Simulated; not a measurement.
Before relaxation, 1 SiH4 a cell, upright, over a hollow S-S-S site (WS2, R3m (No. 160), (0 0 1) face):

```xyz
17
Lattice="6.3144 0.0000 0.0000 -3.1572 5.4684 0.0000 0.0000 0.0000 23.1315" Properties=species:S:1:pos:R:3 pbc="T T T"
S     3.1572    1.8228    8.0000
S     1.5786    4.5570    8.0000
S     0.0000    1.8228    8.0000
S    -1.5786    4.5570    8.0000
W     1.5786    0.9114    9.5770
W     0.0000    3.6456    9.5770
W     4.7358    0.9114    9.5770
W     3.1572    3.6456    9.5770
S     3.1572    1.8228   11.1541
S     1.5786    4.5570   11.1541
S     0.0000    1.8228   11.1541
S    -1.5786    4.5570   11.1541
H     0.0000    0.0000   12.7941
Si    0.0000    0.0000   14.2741
H    -1.3883    0.0833   14.7803
H     0.6220   -1.2438   14.7803
H     0.7662    1.1606   14.7803
```

Computed with DFT PBE+D3(BJ), scalar-relativistic, plane waves, PAW. Cutoff 420 eV; k points 3×3×1 on the computed 17-atom cell (Γ-centred); Gaussian smearing, width 0.05 eV; no spin polarisation. A dipole correction removes the field between periodic images along c.

Atoms 1, 2, 3, 4 (counted from 1) are held. The cell is fixed. Force threshold 0.04 eV/Å.

```tsv
step	E − E_final (eV)	largest force (eV/Å)
1	0.165	0.283
2	0.088	0.297
3	0.030	0.059
4	0.007	0.033
5	0.001	0.029
6	0.000	0.008
```

Problem. What is the final structure?

Solution.
```xyz
17
Lattice="6.3144 0.0000 0.0000 -3.1572 5.4684 0.0000 0.0000 0.0000 23.1315" Properties=species:S:1:pos:R:3 pbc="T T T"
S     3.1572    1.8228    8.0000
S     1.5786    4.5570    8.0000
S     0.0000    1.8228    8.0000
S    -1.5786    4.5570    8.0000
W     1.5787    0.9115    9.5784
W     0.0000    3.6456    9.5735
W     4.7357    0.9114    9.5784
W     3.1572    3.6456    9.5784
S     3.1572    1.8228   11.1573
S     1.5755    4.5552   11.1528
S     0.0000    1.8264   11.1528
S    -1.5755    4.5553   11.1528
H     0.0000    0.0000   13.5083
Si    0.0000    0.0000   14.9973
H    -1.4055    0.0956   15.4910
H     0.6200   -1.2650   15.4910
H     0.7856    1.1694   15.4910
```

The end is the local minimum or symmetric point that this start leads to.

Spin–orbit coupling is left out, which can shift energies with elements as heavy as these.

The reference crystal is a form of WS2, which isn't its usual structure.

Cost: 1 run of about 2 core-minutes, on Arm Neoverse V2 (shared hosts).